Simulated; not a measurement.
**Compressing BiF₃: a fit and a missing row**

BiF₃, Fm-3m, a = 5.751 Å. The structure is a COD entry; whether it is the stable form wasn't checked. The program: PBE+D3(BJ), PAW, 420 eV, Γ-centred 8×8×8 mesh on 4 atoms, Gaussian smearing 0.02 eV; no spin polarisation. Symmetry fixes shape and atoms, so the cell is only scaled; pressure is positive in compression.

| V (Å³/atom) | P (GPa) |
| --- | --- |
| 10.460 | ? |
| 10.817 | 15.64 |
| 11.173 | 9.50 |
| 11.530 | 4.34 |
| 11.886 | -0.02 |
| 12.243 | -3.68 |
| 12.599 | -6.78 |
| 13.075 | -10.13 |

Question: Take V0 = 11.886 Å³/atom, count pressures from its P0 = -0.02 GPa, fit the third-order Birch–Murnaghan form to the other rows, and predict the missing pressure.

Answer: With the Eulerian strain f = ½[(V0/V)^(2/3) − 1] and y = (P − P0)/[3f(1 + 2f)^(5/2)], the form is the line y = B0 + 1.5 B0 (B0′ − 4) f. Rows (f, y): 0.03242, 137.6; 0.02105, 136.0; 0.01024, 134.9; -0.00977, 131.2; -0.01905, 130.3; -0.03079, 128.3. Means f = 0.0006833, y = 133.05; Σ(Δf)² = 0.003003, ΣΔfΔy = 0.4453; the slope is their ratio. y = 132.9 + 148.3 f GPa, so B0 = 132.9 GPa and B0′ = 4 + 2 × (148.3)/(3 × 132.9) = 4.74. At V = 10.460, f = 0.04447, y = 139.49 and P = 23.01 GPa. The run gave 22.93 GPa, so the fit is 0.08 GPa too high, a small miss on the scale of the series.

Spin–orbit coupling is left out, which can shift energies with elements as heavy as these.

Cost: 8 runs of about 0.32 core-minutes in all, on Arm Neoverse V2 (shared hosts).